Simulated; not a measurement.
# F interstitial in SiF4

Computed with DFT PBE, scalar-relativistic, plane waves, PAW. Settings: 420 eV cutoff, 2×2×2 k-mesh, shifted by half a step, Gaussian smearing of 0.01 eV, collinear spin in charge 0 alone.

Host crystal, relaxed:

```
Si F
1.0
    -2.89421    2.89421    2.89421
     2.89421   -2.89421    2.89421
     2.89421    2.89421   -2.89421
Si F
1 4
Direct
  0.00000 0.00000 0.00000
  0.00000 0.68540 0.00000
  0.31460 0.31460 0.31460
  0.00000 0.00000 0.68540
  0.68540 0.00000 0.00000
```

Supercell of 40 atoms, rows in host cell vectors: 0 0 -2; 0 -2 0; -2 0 0. Atoms relax at the host's cell, keeping the symmetry that the supercell leaves at the site. The cell is small, so energies carry finite-size errors of tenths of an eV. The host's Kohn–Sham gap is 7.82 eV. Atoms are taken from and returned to the elements' standard states. Charged cells are corrected for image charges with the computed static dielectric tensor (mean 2.0) and aligned with the host's potential at far atoms (alignment terms reach 0.50 eV; the program doubts the alignment in some charges, where it is up to 0.50 eV). No band-filling term is added, and the Fermi level counts from the host's valence band top.

Defect: F interstitial set at (0.000, 0.500, 0.500) of the host cell. In charge -1 some atom moved by up to 1.2 Å, so the relaxed defect can differ in kind from the start. Before relaxation its nearest neighbours are 4 F at 2.37 Å.

```json
{"charge": "0", "E_f at the valence band top (eV)": "1.21", "over the neutral state (eV)": "0.00", "moment (μB)": "1.00", "largest move (Å)": "0.31", "atoms near the site": "4 F at 2.63 Å"}
{"charge": "-1", "E_f at the valence band top (eV)": "5.55", "over the neutral state (eV)": "4.33", "moment (μB)": "0.00", "largest move (Å)": "1.19", "atoms near the site": "4 F at 2.90 Å"}
```

Among the charges computed the stable one is 0 at the valence band top, changing to -1 at 4.33 eV. Other sites of the defect weren't tried.

Timing: 5 of the runs behind this (inputs of 2 to 41 atoms) needed 1.4 s to 2.7 min of wall time each (median 7.3 s), on 1 to 4 threads of Intel Xeon Platinum 8488C (Sapphire Rapids), where recorded. For example: PBE single point (40 atoms), 7.3 s on 4 threads; PBE relaxation (2 runs, 41 atoms), 96 s to 2.7 min each on 4 threads. Launch command of the longest: `dft run input.yaml --threads 4 --pin off --max-ram 6144MiB --backend cpu --events-out ev --progress --plain --runs-dir out`. Each time covers all that its run computed. Some machines were shared with other jobs. The program was a development build.
